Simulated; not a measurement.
## CdTe: La on a Cd site

Level of theory: PBE, collinear spin where a state has unpaired electrons to hold, scalar-relativistic; plane waves to 420 eV (PAW set soft_2), k-mesh 2×2×2 shifted by half a step.

The relaxed host crystal (Kohn–Sham gap 0.58 eV over the whole zone):

```
CELL_PARAMETERS angstrom
0.00000 3.31002 3.31002
3.31002 0.00000 3.31002
3.31002 3.31002 0.00000
ATOMIC_POSITIONS crystal
Cd 0.00000 0.00000 0.00000
Te 0.25000 0.25000 0.25000
```

Supercell of 32 atoms, rows of the matrix [[-1,-1,3],[-1,-1,-1],[3,-1,-1]] times the cell vectors; La on a Cd site at (0.000, 0.000, 0.000) in fractions of the cell above. Atoms are relaxed at the host's cell; charged cells sit in a uniform background.

Task: How does the lattice relax around the defect, and where do the electrons go?

Result: Distances from the La atom (Å), by shell of the perfect crystal:

```
shell  perfect crystal  charge +1  charge 0
 4 Te             2.87       3.09      3.09
```

| charge | moment of the cell (μB) | moment on La (μB) | 4f electrons on La | gap of the cell on the mesh (eV) | carriers |
| --- | --- | --- | --- | --- | --- |
| +1 | 0.00 | 0.00 | – | 2.10 | none in the bands |
| 0 | 0.00 | 0.00 | 0.2 | 0.00 | in a band of the host or near its edge |

On this mesh the host's own supercell has a gap of 2.17 eV.

At charge 0 a carrier lies in a band of the host or at its edge (levels aligned by the semicore states), so it isn't shown to be bound to the defect (semilocal functionals spread carriers too far and can miss a bound one), and no level is taken from that state.

Task: Where are the charge-transition levels, and which charge is stable?

Result: No transition between neighbouring charges can be given. At the conduction band bottom the charges +1 and 0 tie once band filling is counted. Lowest charge for a Fermi level at the valence band top: +1, at mid gap: +1 (among the charges +1, 0). With the Fermi level at the valence band top the state +1 costs -2.15 eV, and -1.86 eV with the Fermi level at mid gap, which lies 0.29 eV above the valence band top; atoms are taken from and to the elements' standard states, where compounds of them would form first, so a negative cost isn't reached.

No formation energy is given for the neutral state, since the neutral cell holds a carrier in a band.

Caveats: at charge 0: net starting moment lost, the odd electron ends without a moment, so a state with one unpaired electron may lie lower; semilocal functionals make gaps too small, which shifts levels too; small supercell, so energies and levels can be off by tenths of an eV; the atoms kept the symmetry of the start, so a distorted state could lie lower; the program doubts the potential alignment, as is usual in cells this small.

Run times: 6 of the runs behind this took 1.8 s to 4.6 min of wall time each (median 19 s), on 8 threads of Arm Neoverse V1. Among them: PBE cell relaxation (2 atoms), 2.1 s; PBE phonon run, 12 s; PBE single point (32 atoms), 27 s; PBE relaxation (2 runs, 32 atoms), 48 s to 4.6 min each. Launch command: `dft run input.yaml --threads 8 --pin off --max-ram 16384MiB --backend cpu --events-out ev --progress --plain --runs-dir out`. The times give a sense of scale, and aren't a controlled comparison. The machines were shared with other jobs. The program was a development build.
